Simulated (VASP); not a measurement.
Crystal: SiC (Moissanite 3C).

```
CELL_PARAMETERS angstrom
0.00000 2.17900 2.17900
2.17900 0.00000 2.17900
2.17900 2.17900 0.00000
ATOMIC_POSITIONS crystal
Si 0.00000 0.00000 0.00000
C 0.75000 0.75000 0.75000
```

| Quantity | Value |
| --- | --- |
| Program | VASP 6.6.1 |
| Task | relaxation of cell and atoms |
| Functional | BLYP |
| Potentials or basis | VASP PAW PBE potentials, release 64 (Si, C) |
| Cutoff | 600 eV |
| k mesh | 10 × 10 × 10 |
| Occupations | fermi-dirac, width 0.05 eV |
| Spin | no spin polarisation |

At the start: pressure 8.3 GPa; volume 10.35 Å³/atom.

**Question.** Where does the relaxation end?

**Answer.** Over 3 steps the energy falls by 10.3 meV/atom and the volume is 10.76 Å³/atom (+4.0 %); space group F-43m (No. 216, to 0.05 Å).

Step by step:
```tsv
step	energy change (eV)	largest force (eV/Å)	pressure (GPa)	volume (Å³)
1	0.0000	0.0000	8.29	20.69
2	-0.0027	0.0000	-6.79	22.34
3	-0.0206	0.0000	-0.03	21.52
```

Final structure:
```
Si C
1.0
     0.00000    2.20772    2.20772
     2.20772    0.00000    2.20772
     2.20772    2.20772    0.00000
Si C
1 1
Direct
  0.00000 0.00000 0.00000
  0.75000 0.75000 0.75000
```

Caveat: the PAW data sets were made with another functional, which shifts forces and pressure a little.

Time and hardware: the BLYP cell relaxation behind this (2 atoms in its input) took 21 s of wall time on one MPI rank of Intel Xeon 6975P-C (Granite Rapids). The command was `mpirun -np 1 vasp_std > vasp.out`. The host was shared with other jobs.
